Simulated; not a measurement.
# Te2W: field gradients as cell or settings change, part 3 of 4

More tests of how the quadrupolar parameters of Te2W respond to changes of cell, atoms or settings. The cell is an entry of the Crystallography Open Database (COD). Its positions were relaxed in an earlier run. Planned: z stretched by -1 %, ions relaxed; z stretched by +1 %, ions relaxed; z stretched by +2 %, ions relaxed; z stretched by +3 %, ions relaxed.

DFT, PBE, plane-wave PAW, default files, scalar-relativistic, frozen cores. The steps go on from the part before.

### Step 4. Z stretched by +2 %, ions relaxed

input.yaml: that of step 3 with these lines changed.

```diff
@@ -4,3 +4,3 @@
     - [0.0, 6.282, 0.0]
-    - [0.0, 0.0, 14.2107]
+    - [0.0, 0.0, 14.3514]
   atoms:
```

Run with:

```console
dft run input.yaml --threads 4 --pin off --max-ram 8192MiB --backend cpu --events-out ev --progress --plain --runs-dir out
```

Log:

```text
Warning: output.stress: scf.convergence.dr2_threshold = 1e-7 eV (the SCF's general default) is looser than the 1.2e-9 eV advised for a printed stress (1e-10 eV for each atom of the cell: 12). What an SCF threshold leaves in a stress goes as its square root, and in the free energy as the threshold itself, and one threshold admits the most on a small cell: of the crystals measured, under no hybrid functional and no lock of the moments, on runs that ended without the residual-converged pass, on stresses that held no estimate of that error, the worst erred by over 100 MPa in a component at 1e-7 eV an atom and by under 5 at 1e-10. Every solve of this run answers to scf.convergence.dr2_threshold, and the tensor of one is reported: a single SCF on the reported geometry and on this run's grids (its basis.xc_grid and basis.ecutrho_ratio typed), with scf.convergence.dr2_threshold at 1.2e-9 eV or tighter, prints it and tightens no other solve. Else set scf.convergence.dr2_threshold to 1.2e-9 eV or tighter. The threshold is an SCF's pass mark: one that does not reach it within its budget of iterations ends unconverged, or closes short of it on a stop that the run arms, and scf.convergence.dr2_threshold's page says what that costs each kind of run
Warning: RAYON_NUM_THREADS=4 ignored (pool sized by the plan → 4); use --threads N
Te, W: output.efg is read without spin–orbit coupling, which moves field gradients at and beside such atoms by some per cent and up to a factor of two; PAW files take it under magnetization.noncollinear and magnetization.spin_orbit
Engine: dft, x86_64-unknown-linux-gnu
Pseudopotentials: kind: paw
Pseudopotential: Te, paw, valence charge 16, recommended cutoff 420 eV (normal), Te.paw
Pseudopotential: W, paw, valence charge 14, recommended cutoff 420 eV (normal), W.paw
Functional definition: PBE
  parameter kappa = 0.804
  parameter beta = 0.06672455060314922
  exchange = pbe_x(kappa = kappa, mu = beta*pi^2/3)
  correlation = pbe_c(beta = beta)
Crystal: 12 atoms, lattice volume = 315.184 Å³
Basis set: ecut = 420 eV, 6153 PW (Γ), exchange–correlation on 48×90×192 points (8 copies of the dense FFT grid, shifted against one another)
Bands: 111, of which v1, the nominal top of the filled ones, is band 92 counted from 1 (91 counted from 0)
Symmetry: 4 space group operations
Space group: Pmn21 (ITA 31), of the structure as read, at distance tolerance 6.8e-5 Å
k-points: 56 of 252 (time reversal used)
Non-local potential: Te, projectors of the file, l = 0: 2, l = 1: 2, l = 2: 2, l = 3: 2
Non-local potential: W, projectors of the file, l = 0: 3, l = 1: 2, l = 2: 2, l = 3: 1
PAW form: soft (Blöchl's): semilocal exchange-correlation on the pseudo side does not see the compensation charge
PAW one-centre angular grid: Te, 590 points (default); XC on 64 Gauss nodes
PAW one-centre angular grid: W, 590 points (default); XC on 64 Gauss nodes
Initial density: superposition of atomic densities (neutral atoms: chi_scale 0, normalization atom), corrected by the library's trained network
Initial wavefunctions: pseudopotential atomic-orbital guess
Functional: x = pbe(κ = 0.804, μ = 0.2195149727645171), c = pbe(β = 0.06672455060314922)
SCF iter   1: F=—  HF=-97379.938430 eV  |F-HF|=—  |Δ(HF+E_count)|=         —  Δρ=3.98e-3  dr2=3.90e-2  ethr=1.77e-3  ⟨swp⟩=6.1  Hψ=26312  notcnv=0  defer=24
preconditioner: auto → LDOS  [metal: Δε(μ)=0.023 eV  Ē_g=7.393 eV  σ=0.050 eV  W_gap=0.11  n_scr=88 (ndim 8)  ℏωp=17.7 eV  f_vac=0.034  D(μ)=2.18/eV (n_scr^D=10)  β→1.0]
SCF iter   2: F=—  HF=-97379.968247 eV  |F-HF|=—  |Δ(HF+E_count)|=   2.98e-2  Δρ=2.76e-3  dr2=1.22e-1  ethr=2.12e-5  ⟨swp⟩=2.3  Hψ=12259  notcnv=0  defer=473
SCF iter   3: F=—  HF=-97379.957272 eV  |F-HF|=—  |Δ(HF+E_count)|=   1.10e-2  Δρ=1.40e-3  dr2=3.06e-2  ethr=2.12e-5  ⟨swp⟩=2.2  Hψ=9921  notcnv=0  defer=473
SCF iter   4: F=—  HF=-97379.953687 eV  |F-HF|=—  |Δ(HF+E_count)|=   3.59e-3  Δρ=3.49e-4  dr2=1.61e-3  ethr=1.67e-5  ⟨swp⟩=2.0  Hψ=6955  notcnv=0  defer=473
SCF iter   5: F=—  HF=-97379.953394 eV  |F-HF|=—  |Δ(HF+E_count)|=   2.92e-4  Δρ=6.38e-5  dr2=5.30e-5  ethr=8.73e-7  ⟨swp⟩=2.0  Hψ=7607  notcnv=0  defer=453
SCF iter   6: F=-97379.953386 eV  HF=-97379.953389 eV  |F-HF|=3.50e-6  |Δ(HF+E_count)|=   5.15e-6  Δρ=1.95e-5  dr2=4.11e-6  ethr=5.43e-9  ⟨swp⟩=3.2  Hψ=21179  notcnv=0
SCF 1 converged in 6 iterations: F = -97379.953386 eV  dr2 = 4.11e-6
relax step   1: F+E_penalty+E_count = -97379.95338550 eV  Δ(F+E_penalty+E_count) = +0.000e0 eV  max|allowed force component| = 5.454e-1 eV/Å  Δτ_max = 0.0000 Å  (6 SCF iters, dr2 threshold 1.00e-5 eV, accepted)
Initial density: handed on by an earlier stage of this run
Initial wavefunctions: those handed on with the density
iter 1 solved again at ethr=3.60e-4 eV; its pass at ethr=3.10e-3 eV (dr2=6.63e-1 eV) is discarded
SCF iter   1: F=—  HF=-97379.772500 eV  |F-HF|=—  |Δ(HF+E_count)|=         —  Δρ=9.41e-3  dr2=7.01e-1  ethr=3.60e-4  ⟨swp⟩=1.8  Hψ=20876  notcnv=0  defer=450
preconditioner: auto → LDOS  [metal: Δε(μ)=0.006 eV  Ē_g=7.655 eV  σ=0.050 eV  W_gap=0.03  n_scr=88 (ndim 8)  ℏωp=17.7 eV  f_vac=0.065  D(μ)=2.55/eV (n_scr^D=10)  β→1.0]
SCF iter   2: F=—  HF=-97379.964811 eV  |F-HF|=—  |Δ(HF+E_count)|=   1.92e-1  Δρ=1.28e-2  dr2=2.10e0  ethr=3.60e-4  ⟨swp⟩=4.2  Hψ=9097  notcnv=0  defer=450  recentre
SCF iter   3: F=—  HF=-97379.688785 eV  |F-HF|=—  |Δ(HF+E_count)|=   2.76e-1  Δρ=3.09e-3  dr2=8.34e-2  ethr=3.60e-4  ⟨swp⟩=3.0  Hψ=9189  notcnv=0  defer=555
SCF iter   4: F=—  HF=-97379.679010 eV  |F-HF|=—  |Δ(HF+E_count)|=   9.78e-3  Δρ=4.68e-4  dr2=7.87e-4  ethr=4.53e-5  ⟨swp⟩=2.0  Hψ=7522  notcnv=0  defer=555
SCF iter   5: F=—  HF=-97379.678917 eV  |F-HF|=—  |Δ(HF+E_count)|=   9.24e-5  Δρ=1.80e-4  dr2=2.70e-4  ethr=4.28e-7  ⟨swp⟩=2.0  Hψ=8496  notcnv=0  defer=555
SCF iter   6: F=-97379.678888 eV  HF=-97379.678896 eV  |F-HF|=7.88e-6  |Δ(HF+E_count)|=   2.13e-5  Δρ=5.95e-5  dr2=1.59e-5  ethr=1.01e-8  ⟨swp⟩=3.4  Hψ=20880  notcnv=0
SCF 2 converged in 6 iterations: F = -97379.678888 eV  dr2 = 1.59e-5
relax step   2: F+E_penalty+E_count = -97379.67888819 eV  Δ(F+E_penalty+E_count) = +2.745e-1 eV  max|allowed force component| = 1.330e0 eV/Å  Δτ_max = 0.1246 Å  (6 SCF iters, dr2 threshold 1.86e-5 eV, rejected (line search))
SCF iter   1: F=—  HF=-97380.060530 eV  |F-HF|=—  |Δ(HF+E_count)|=         —  Δρ=6.85e-3  dr2=4.11e-1  ethr=1.91e-3  ⟨swp⟩=3.5  Hψ=11843  notcnv=0  defer=465
preconditioner: auto → LDOS  [metal: Δε(μ)=0.014 eV  Ē_g=7.511 eV  σ=0.050 eV  W_gap=0.07  n_scr=88 (ndim 8)  ℏωp=17.7 eV  f_vac=0.040  D(μ)=1.99/eV (n_scr^D=6)  β→1.0]
SCF iter   2: F=—  HF=-97380.272582 eV  |F-HF|=—  |Δ(HF+E_count)|=   2.12e-1  Δρ=1.23e-2  dr2=2.17e0  ethr=2.24e-4  ⟨swp⟩=3.6  Hψ=9895  notcnv=0  defer=505  recentre
SCF iter   3: F=—  HF=-97380.015792 eV  |F-HF|=—  |Δ(HF+E_count)|=   2.57e-1  Δρ=2.52e-3  dr2=5.15e-2  ethr=2.24e-4  ⟨swp⟩=3.5  Hψ=8406  notcnv=0  defer=505
SCF iter   4: F=—  HF=-97380.009877 eV  |F-HF|=—  |Δ(HF+E_count)|=   5.92e-3  Δρ=3.25e-4  dr2=4.02e-4  ethr=2.80e-5  ⟨swp⟩=1.7  Hψ=7170  notcnv=0  defer=503
SCF iter   5: F=—  HF=-97380.009816 eV  |F-HF|=—  |Δ(HF+E_count)|=   6.16e-5  Δρ=1.01e-4  dr2=7.24e-5  ethr=2.18e-7  ⟨swp⟩=2.0  Hψ=8853  notcnv=0  defer=503
SCF iter   6: F=—  HF=-97380.009784 eV  |F-HF|=—  |Δ(HF+E_count)|=   3.18e-5  Δρ=4.42e-5  dr2=1.65e-5  ethr=3.94e-8  ⟨swp⟩=2.0  Hψ=7597  notcnv=0  defer=503
SCF iter   7: F=—  HF=-97380.009782 eV  |F-HF|=—  |Δ(HF+E_count)|=   1.28e-6  Δρ=1.26e-5  dr2=4.67e-7  ethr=8.98e-9  ⟨swp⟩=2.0  Hψ=6864  notcnv=0  defer=503
SCF iter   8: F=-97380.009783 eV  HF=-97380.009783 eV  |F-HF|=8.99e-9  |Δ(HF+E_count)|=   4.02e-8  Δρ=4.00e-6  dr2=4.98e-8  ethr=5.43e-11  ⟨swp⟩=5.0  Hψ=20426  notcnv=0
SCF 3 converged in 8 iterations: F = -97380.009783 eV  dr2 = 4.98e-8
relax step   3: F+E_penalty+E_count = -97380.00978252 eV  Δ(F+E_penalty+E_count) = -5.640e-2 eV  max|allowed force component| = 4.225e-2 eV/Å  Δτ_max = 0.0467 Å  (8 SCF iters, accepted)
SCF iter   1: F=—  HF=-97380.010415 eV  |F-HF|=—  |Δ(HF+E_count)|=         —  Δρ=8.72e-4  dr2=1.62e-3  ethr=5.70e-5  ⟨swp⟩=2.8  Hψ=10033  notcnv=0  defer=498
preconditioner: auto → LDOS  [metal: Δε(μ)=0.018 eV  Ē_g=7.481 eV  σ=0.050 eV  W_gap=0.09  n_scr=88 (ndim 8)  ℏωp=17.7 eV  f_vac=0.041  D(μ)=2.14/eV (n_scr^D=10)  β→1.0]
SCF iter   2: F=—  HF=-97380.010547 eV  |F-HF|=—  |Δ(HF+E_count)|=   1.32e-4  Δρ=4.37e-4  dr2=2.03e-3  ethr=8.81e-7  ⟨swp⟩=2.0  Hψ=12102  notcnv=0  defer=498
SCF iter   3: F=—  HF=-97380.010458 eV  |F-HF|=—  |Δ(HF+E_count)|=   8.83e-5  Δρ=3.41e-4  dr2=1.71e-3  ethr=8.81e-7  ⟨swp⟩=2.9  Hψ=11014  notcnv=0  defer=498
SCF iter   4: F=—  HF=-97380.010279 eV  |F-HF|=—  |Δ(HF+E_count)|=   1.80e-4  Δρ=1.39e-4  dr2=2.22e-4  ethr=8.81e-7  ⟨swp⟩=1.9  Hψ=6387  notcnv=0  defer=498
SCF iter   5: F=—  HF=-97380.010244 eV  |F-HF|=—  |Δ(HF+E_count)|=   3.48e-5  Δρ=3.33e-5  dr2=1.36e-5  ethr=1.21e-7  ⟨swp⟩=2.0  Hψ=6774  notcnv=0  defer=498
SCF iter   6: F=—  HF=-97380.010212 eV  |F-HF|=—  |Δ(HF+E_count)|=   3.24e-5  Δρ=4.76e-6  dr2=2.03e-7  ethr=7.37e-9  ⟨swp⟩=2.0  Hψ=7271  notcnv=0  defer=498
SCF iter   7: F=-97380.010212 eV  HF=-97380.010212 eV  |F-HF|=2.21e-9  |Δ(HF+E_count)|=   2.61e-8  Δρ=1.03e-6  dr2=3.87e-9  ethr=5.43e-11  ⟨swp⟩=5.0  Hψ=18916  notcnv=0
SCF 4 converged in 7 iterations: F = -97380.010212 eV  dr2 = 3.87e-9
relax step   4: F+E_penalty+E_count = -97380.01021158 eV  Δ(F+E_penalty+E_count) = -4.291e-4 eV  max|allowed force component| = 5.229e-3 eV/Å  Δτ_max = 0.0116 Å  (7 SCF iters, accepted)
NSCF: frozen V_eff on 56 k-points
the band table was solved once a step of the walk had ended and its energy, with any forces and stress, was formed, with the checks that follow a solve (28859 applications of the Hamiltonian). They found nothing against the state; the energy, forces and stress were not computed again (output.eigenvalues in the input reference)
SCF converged after 7 iterations
Free energy (F): -97380.010212 eV
Harris-Foulkes:  -97380.010212 eV  (|F-HF|=2.21e-9)
Internal energy: -97379.992035 eV  (E = F + TS)
E sigma→0 (E₀):  -97380.001123 eV
Entropy (-TS):   -0.018177 eV (-1.515 meV/atom)
Fermi energy:    12.269586 eV
--- Per-component energies (eV) ---
  E_band       = -2558.182974
  E_kinetic    = 3250.428888
  E_local      = -15317.731568  (includes V_loc(G=0)·N_el)
  E_nonlocal   = -2474.852092
  E_hartree    = 8659.872288
  E_xc         = -2063.081274
  E_vxc        = -1790.042829  (∫ρ·V_xc dr)
  E_paw        = -71552.647964  (= ΣΔE_a)
  E_vpaw       = -3545.724755  (= ΣTr[D̂ρ^β])
  E_aug_tail   = -0.001701  (compensation charges beyond the density's cutoff)
  E_ewald      = -17881.978613
  E_smearing   = -0.018177  (= −TS)
  E_closure    = 0.000000  (closes the sum)
  Σ components = -97380.010212   (vs F -97380.010212, Δ=0.00e0)
--- Forces (eV/Å), atoms counted from 1 ---
  atom   1  Te     0.00000000     0.00094464    -0.00103540
  atom   2  Te     0.00000000    -0.00094464    -0.00103540
  atom   3  Te     0.00000000     0.00055978     0.00352379
  atom   4  Te     0.00000000    -0.00055978     0.00352379
  atom   5  Te     0.00000000     0.00141171     0.00257387
  atom   6  Te     0.00000000    -0.00141171     0.00257387
  atom   7  Te     0.00000000     0.00255314    -0.00298623
  atom   8  Te     0.00000000    -0.00255314    -0.00298623
  atom   9  W      0.00000000    -0.00109809    -0.00443725
  atom  10  W      0.00000000     0.00109809    -0.00443725
  atom  11  W      0.00000000    -0.00522861     0.00236296
  atom  12  W      0.00000000     0.00522861     0.00236296
  max |Σ_I F_I| component: 3.47e-6 eV/Å
--- Stress (GPa, compression-positive) ---
        1.335463       0.000000       0.000000
        0.000000       1.731455       0.000000
        0.000000       0.000000       1.464771
  P = ⅓ Tr σ = 1.5106 GPa (15.106 kbar)
--- PAW observables at the nuclei: V_zz in 10²¹ V/m², potentials from the cell's mean, atoms counted from 1 ---
  atom   1  Te V_zz =   -21.979137   η = 0.8851   by run symmetry: allowed
            electrostatic potential = -8652.191165 V   contact ρ = none
  atom   2  Te V_zz =   -21.979137   η = 0.8851   by run symmetry: allowed
            electrostatic potential = -8652.191165 V   contact ρ = none
  atom   3  Te V_zz =   +10.872127   η = 0.9721   by run symmetry: allowed
            electrostatic potential = -8652.024394 V   contact ρ = none
  atom   4  Te V_zz =   +10.872127   η = 0.9721   by run symmetry: allowed
            electrostatic potential = -8652.024394 V   contact ρ = none
  atom   5  Te V_zz =   -22.162188   η = 0.8804   by run symmetry: allowed
            electrostatic potential = -8652.185824 V   contact ρ = none
  atom   6  Te V_zz =   -22.162188   η = 0.8804   by run symmetry: allowed
            electrostatic potential = -8652.185824 V   contact ρ = none
  atom   7  Te V_zz =   +11.046113   η = 0.8745   by run symmetry: allowed
            electrostatic potential = -8652.018072 V   contact ρ = none
  atom   8  Te V_zz =   +11.046113   η = 0.8745   by run symmetry: allowed
            electrostatic potential = -8652.018072 V   contact ρ = none
  atom   9  W  V_zz =   -14.135387   η = 0.8633   by run symmetry: allowed
            electrostatic potential = -14807.373746 V   contact ρ = none
  atom  10  W  V_zz =   -14.135387   η = 0.8633   by run symmetry: allowed
            electrostatic potential = -14807.373746 V   contact ρ = none
  atom  11  W  V_zz =   -14.294320   η = 0.8694   by run symmetry: allowed
            electrostatic potential = -14807.374521 V   contact ρ = none
  atom  12  W  V_zz =   -14.294320   η = 0.8694   by run symmetry: allowed
            electrostatic potential = -14807.374521 V   contact ρ = none
--- Band table (eV; the first three rows and the last of 56) ---
  k-point 0: bands = ["-61.8444", "-61.8444", "-61.8075", "-61.8075", "-26.2476", "-26.2476", "-26.2304", "-26.2304", "-26.1591", "-26.1591", "-26.0557", "-26.0557", "-26.0361", "-26.0361", "-25.8395", "-25.8395", "-24.7611", "-24.7608", "-24.7530", "-24.7528", "-24.7449", "-24.7448", "-24.7389", "-24.7388", "-24.7257", "-24.7256", "-24.7159", "-24.7159", "-24.7061", "-24.7051", "-24.6983", "-24.6983", "-24.6927", "-24.6926", "-24.6848", "-24.6839", "-24.5842", "-24.5842", "-24.5781", "-24.5781", "-24.5679", "-24.5678", "-24.5614", "-24.5613", "-24.5214", "-24.5213", "-24.5109", "-24.5109", "-24.4748", "-24.4747", "-24.4717", "-24.4716", "-24.4679", "-24.4679", "-24.4610", "-24.4609", "-1.0835", "-0.8823", "-0.0133", "0.3389", "0.9608", "1.1091", "1.1639", "1.3291", "6.0205", "6.0694", "6.2526", "6.9893", "7.1912", "7.4782", "7.8996", "7.9739", "8.7192", "9.5908", "9.6314", "9.6553", "9.7433", "9.7610", "9.7904", "10.1946", "10.5024", "10.5957", "10.7774", "11.0900", "11.2755", "11.5378", "11.6701", "11.6806", "11.9582", "12.0985", "12.2056", "12.2929", "13.2102", "13.3216", "13.4330", "13.4621", "13.5522", "14.1947", "14.2710", "14.6756", "14.7587", "14.7967", "15.3902", "15.4823", "15.6158", "15.8203", "15.8640", "15.9603", "16.4700", "16.6704", "16.7131"]
  k-point 1: bands = ["-61.8444", "-61.8444", "-61.8075", "-61.8075", "-26.2476", "-26.2476", "-26.2304", "-26.2304", "-26.1591", "-26.1591", "-26.0557", "-26.0557", "-26.0361", "-26.0361", "-25.8395", "-25.8395", "-24.7610", "-24.7609", "-24.7530", "-24.7529", "-24.7449", "-24.7448", "-24.7389", "-24.7389", "-24.7257", "-24.7256", "-24.7159", "-24.7159", "-24.7058", "-24.7053", "-24.6983", "-24.6983", "-24.6927", "-24.6927", "-24.6845", "-24.6841", "-24.5842", "-24.5842", "-24.5781", "-24.5781", "-24.5679", "-24.5678", "-24.5614", "-24.5614", "-24.5214", "-24.5214", "-24.5109", "-24.5109", "-24.4747", "-24.4747", "-24.4717", "-24.4716", "-24.4679", "-24.4679", "-24.4610", "-24.4609", "-1.0424", "-0.9441", "0.0860", "0.2603", "0.9748", "1.0287", "1.2471", "1.3100", "6.0840", "6.1909", "6.2337", "6.6851", "7.2182", "7.3753", "7.9866", "8.0639", "8.9621", "9.4766", "9.6061", "9.6383", "9.7477", "9.7566", "9.7951", "10.1396", "10.4907", "10.5771", "10.8263", "10.9697", "11.3887", "11.5654", "11.5741", "11.6405", "12.0490", "12.1148", "12.2219", "12.2650", "13.2228", "13.2708", "13.4627", "13.5223", "13.6628", "14.0739", "14.2677", "14.4989", "14.6926", "14.7337", "15.5848", "15.6851", "15.6854", "15.7598", "15.8473", "15.8505", "16.5592", "16.7220", "16.8037"]
  k-point 2: bands = ["-61.8443", "-61.8443", "-61.8075", "-61.8075", "-26.2483", "-26.2483", "-26.2305", "-26.2305", "-26.1591", "-26.1591", "-26.0554", "-26.0554", "-26.0360", "-26.0360", "-25.8385", "-25.8385", "-24.7610", "-24.7608", "-24.7530", "-24.7528", "-24.7448", "-24.7448", "-24.7389", "-24.7388", "-24.7257", "-24.7256", "-24.7159", "-24.7159", "-24.7060", "-24.7051", "-24.6983", "-24.6983", "-24.6927", "-24.6927", "-24.6847", "-24.6838", "-24.5842", "-24.5842", "-24.5781", "-24.5781", "-24.5679", "-24.5678", "-24.5615", "-24.5614", "-24.5214", "-24.5213", "-24.5109", "-24.5109", "-24.4749", "-24.4749", "-24.4717", "-24.4717", "-24.4683", "-24.4683", "-24.4611", "-24.4610", "-1.0134", "-0.8120", "0.0232", "0.3538", "0.7944", "0.9447", "1.1432", "1.3180", "5.8811", "6.1696", "6.6780", "7.0404", "7.3357", "7.5126", "7.8802", "8.0620", "8.7027", "9.4083", "9.6174", "9.6730", "9.8063", "9.8067", "9.8192", "10.0666", "10.3613", "10.4339", "10.9449", "10.9833", "11.3265", "11.5078", "11.6148", "11.6184", "11.9491", "12.0744", "12.1318", "12.1517", "13.0407", "13.2582", "13.3351", "13.4287", "13.4446", "14.1573", "14.2075", "14.8021", "14.8447", "14.8872", "15.4832", "15.4953", "15.6347", "15.7264", "15.9549", "15.9623", "16.4978", "16.5261", "16.7821"]
  k-point 55: bands = ["-61.8250", "-61.8250", "-61.8229", "-61.8229", "-26.3164", "-26.3164", "-26.3137", "-26.3137", "-26.1334", "-26.1334", "-26.1301", "-26.1301", "-25.9133", "-25.9133", "-25.9127", "-25.9127", "-24.7489", "-24.7489", "-24.7452", "-24.7452", "-24.7406", "-24.7406", "-24.7372", "-24.7372", "-24.7230", "-24.7230", "-24.7180", "-24.7180", "-24.6942", "-24.6942", "-24.6928", "-24.6928", "-24.6886", "-24.6886", "-24.6877", "-24.6877", "-24.5675", "-24.5675", "-24.5632", "-24.5632", "-24.5614", "-24.5614", "-24.5571", "-24.5571", "-24.5237", "-24.5237", "-24.5185", "-24.5185", "-24.4735", "-24.4735", "-24.4683", "-24.4683", "-24.4670", "-24.4670", "-24.4621", "-24.4621", "1.1058", "1.1061", "1.1566", "1.1570", "1.5623", "1.5654", "1.5759", "1.5789", "6.0158", "6.0313", "6.0397", "6.0557", "7.2765", "7.2840", "7.3114", "7.3209", "8.5045", "8.5236", "8.6493", "8.6678", "9.4641", "9.4735", "9.6876", "9.6952", "9.7638", "9.7718", "9.9760", "9.9764", "10.3645", "10.3863", "10.4389", "10.4544", "11.1433", "11.1451", "11.1874", "11.1902", "13.5961", "13.6049", "13.6700", "13.6838", "14.1012", "14.1170", "14.2168", "14.2181", "14.5237", "14.5681", "14.7327", "14.7615", "15.7596", "15.7810", "16.0582", "16.0589", "16.1627", "16.1871", "16.3462"]
--- Relaxed structure (4 steps of the walk, 3 accepted, 0 SCFs on fresh bases) ---
  F+E_penalty+E_count = -97380.01021158 eV   max|allowed force component| = 5.229e-3 eV/Å
  atoms:
    - { symbol: Te, position: [0.5, 0.6980770972643413, 0.9053027278498493] }
    - { symbol: Te, position: [0.0, 0.3019229027356588, 0.4053027278498494] }
    - { symbol: Te, position: [0.0, 0.6507175008595311, 0.6536100459385623] }
    - { symbol: Te, position: [0.5, 0.34928249914046894, 0.15361004593856234] }
    - { symbol: Te, position: [0.5, 0.15606105692468816, 0.6093420346930116] }
    - { symbol: Te, position: [0.0, 0.8439389430753118, 0.10934203469301162] }
    - { symbol: Te, position: [0.0, 0.1916289036583324, 0.8611777513488497] }
    - { symbol: Te, position: [0.5, 0.8083710963416676, 0.36117775134884955] }
    - { symbol: W, position: [0.0, 0.44874197310462205, 0.014957051843038758] }
    - { symbol: W, position: [0.5, 0.5512580268953781, 0.5149570518430389] }
    - { symbol: W, position: [0.5, 0.09328409068705995, -0.00018961167331156794] }
    - { symbol: W, position: [0.0, 0.9067159093129402, 0.4998103883266885] }
--- Löwdin populations: 12 sites ---
  site symbol       q [e]
     0     Te     16.0209
     1     Te     16.0209
     2     Te     15.9146
     3     Te     15.9146
     4     Te     16.0198
     5     Te     16.0198
     6     Te     15.9173
     7     Te     15.9173
     8      W     13.8403
     9      W     13.8403
    10      W     13.8402
    11      W     13.8402
  spilling = 0.004857 (of n_electrons = 184.000000)
```

It took 3.4 min on 4 threads of Intel Xeon Platinum 8259CL at 2.50GHz (Skylake/Cascade Lake), shared host; peak memory 2.2 GiB.

Relaxation path:

```tsv
step	energy change (eV)	largest force component (eV/Å)
1	0.0000	0.545
2 (rejected)	0.2745	1.330
3	-0.0564	0.042
4	-0.0568	0.005
```

Largest displacement: 0.053 Å (atom 7 and its like, Te); mean 0.042 Å.

State: no gap over 0.1 eV on the mesh, largest force 0.006 eV/Å, pressure 1.5 GPa.

What changed since step 2 (V_zz in 10²¹ V/m²):

```tsv
site	atoms	V_zz, step 2	V_zz, step 4	η, step 2	η, step 4
Te1	1, 2	-19.51	-22.0	0.94	0.89
Te3	3, 4	10.14	10.87	0.93	0.97
Te5	5, 6	-19.79	-22.2	0.93	0.88
Te7	7, 8	10.47	11.05	0.74	0.87
W9	9, 10	-13.76	-14.14	0.82	0.86
W11	11, 12	-14.14	-14.29	0.83	0.87
```

The sizes of the gradients above 0.15 moved by 6 % in the median, 13 % at the site that moves most (small gradients counted from 0.15; Te1, -19.51 to -22.0). With rigid cores the core electrons don't respond to the crystal's field.

[end of part 3 of 4]
